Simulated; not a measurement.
**SrC2: the effect of functional**

Crystal: SrC2.

```
CELL_PARAMETERS angstrom
-2.08422 2.08422 3.42752
2.08422 -2.08422 3.42752
2.08422 2.08422 -3.42752
ATOMIC_POSITIONS crystal
Sr 0.00000 0.00000 0.00000
C 0.58800 0.58800 0.00000
C 0.41200 0.41200 0.00000
```

The cell isn't the ideal one: volume scaled by 1.04.

Alike in all runs:

| Item | Value |
| --- | --- |
| Program | unnamed code |
| Task | single point |
| Potentials or basis | all-electron LAPW, scalar-relativistic |
| Basis error allowed | 0.002 eV/atom |
| k mesh | 9 × 9 × 9 |
| Occupations | fermi-dirac, width 0.05 eV |
| Spin | no spin polarisation |

```csv
functional,cutoff,gap on the mesh (eV),pressure (GPa),largest force (eV/Å)
LDA,673 eV (chosen from the basis error),?,?,?
PBEsol,668 eV (chosen from the basis error),1.91,1.6,5.03
r2SCAN,667 eV (chosen from the basis error),2.36,2.4,4.38
```

Question: What does the run with functional LDA give?

Answer: gap on the mesh 1.87 eV; pressure -0.7 GPa; largest force 4.45 eV/Å.

Caveats: an odd mesh through Γ misses points on the zone boundary, where band edges often lie; forces of over 1 eV/Å show positions far from the minimum, so gaps and moduli don't describe the material at rest.

Runs at the PBE level aren't shown here.

Wall-clock times with 3 atoms in the input: PBEsol single point, 51 s; LDA single point, 52 s; r2SCAN single point, 55 s. They ran on 2 threads of Arm Neoverse V1. Launch command: `dft run input.yaml --threads 2 --pin off --max-ram 6144MiB --backend cpu --events-out ev --progress --plain --runs-dir out`. This isn't a like-for-like benchmark. The hosts were shared with other jobs. The program was a development build.
